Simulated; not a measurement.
## ScAg: all-electron results

```xyz
2
Lattice="3.4211 0.0000 0.0000 0.0000 3.4211 0.0000 0.0000 0.0000 3.4211" Properties=species:S:1:pos:R:3 pbc="T T T"
Sc    1.7106    1.7106    1.7106
Ag    0.0000    0.0000    0.0000
```

Atoms are numbered in the order listed.

The cell is the one relaxed in the Materials Project (mp-11237), not relaxed further here; entries there can be hypothetical.

All numbers are computed: DFT, PBEsol, all-electron LAPW, scalar-relativistic; DFT, PBEsol, PAW with the program's default frozen-core files, scalar-relativistic.

For LAPW: a Γ-centred 10×10×10 k mesh, Fermi–Dirac smearing of 0.05 eV, basis error target 0.25 meV/atom, no spin polarisation. PAW takes a cutoff of 420 eV at this cell (files made with PBE, cores remade for this functional). The runs share mesh, smearing and spin set-up. Values come from LAPW unless marked.

| Quantity | Value |
| --- | --- |
| Bader charges (from the PAW run) | Sc1 +1.43, Ag2 -1.43 e |
| Band gap | none: bands cross the Fermi level, a metal |
| Volume per atom | 20.02 Å³ |

(1) Predict this quantity. Löwdin charges (with 0.33 e of the cell spilling out of the atomic basis, so their sizes and signs hang on that basis).

(2) Pressure at this cell: what does the calculation give?

(3) Predict this quantity. Density of states at the Fermi level (0.2 eV bin).

Results:

(1) Sc1 0.16, Ag2 0.18 e.

(2) -2.81 GPa.

(3) 1.61 states/eV per cell.

Run times: of two timed runs behind this (inputs of 2 atoms), the shorter took 12 s of wall time and the longer 23 s, on one thread (processor not recorded). Launch command: `dft run input.yaml --threads 1 --pin off --max-ram 2048MiB --backend cpu --events-out ev --progress --plain --runs-dir out`. The program was a development build.
